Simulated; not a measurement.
Relaxed bulk ZrRh:

Space group Pm-3m (No. 221). a = 3.294 Å, b = 3.294 Å, c = 3.294 Å, α = 90.00°, β = 90.00°, γ = 90.00°
```json
{"atom": "Zr", "site": "1b", "symmetry": "m-3m", "x": "0.5000", "y": "0.5000", "z": "0.5000"}
{"atom": "Rh", "site": "1a", "symmetry": "m-3m", "x": "0.0000", "y": "0.0000", "z": "0.0000"}
```

Miller indices refer to the conventional cell of Pm-3m (No. 221), a = 3.294 Å, b = 3.294 Å, c = 3.294 Å, α = 90.00°, β = 90.00°, γ = 90.00°.

Consider the (100) slab of 8 planes, 11.5 Å thick with 15 Å of vacuum as cut; outer planes Rh (top) and Zr (bottom), all atoms relaxed.

These are results of DFT PBE, scalar-relativistic, plane waves, PAW, not measurements. Settings: cutoff 420 eV, Γ-centred mesh 11×11×1 on the computed 8-atom cell, Gaussian smearing of 0.10 eV; no spin polarisation. The cell repeats along c with a dipole correction in the vacuum.

(1) Predict the surface energy (mean of both faces).

(2) Give the work function.

(3) Predict the dipole of the slab along +c, per cell.

(4) The top two planes lie 1.647 Å apart in the bulk. How does relaxation change this?

In some of the runs charge leaks into the vacuum, so their work functions can be off.

## Answers

(1) 1.99 J/m².

(2) 4.45 eV (top), 4.07 eV (bottom).

(3) -0.02 e·Å.

(4) The spacing becomes 1.277 Å (-22.5 %).

Wall-clock times, where recorded: PBE cell relaxation (2 atoms), 12 s; PBE single point (2 runs, 2 to 8 atoms), 2.3 to 26 s each; PBE relaxation (8 atoms), 3 min. They ran on one thread of Intel Xeon Platinum 8488C (Sapphire Rapids), where recorded. The times give a sense of scale, and aren't a controlled comparison. Some hosts were shared, so the times are rough. The program was a development build.
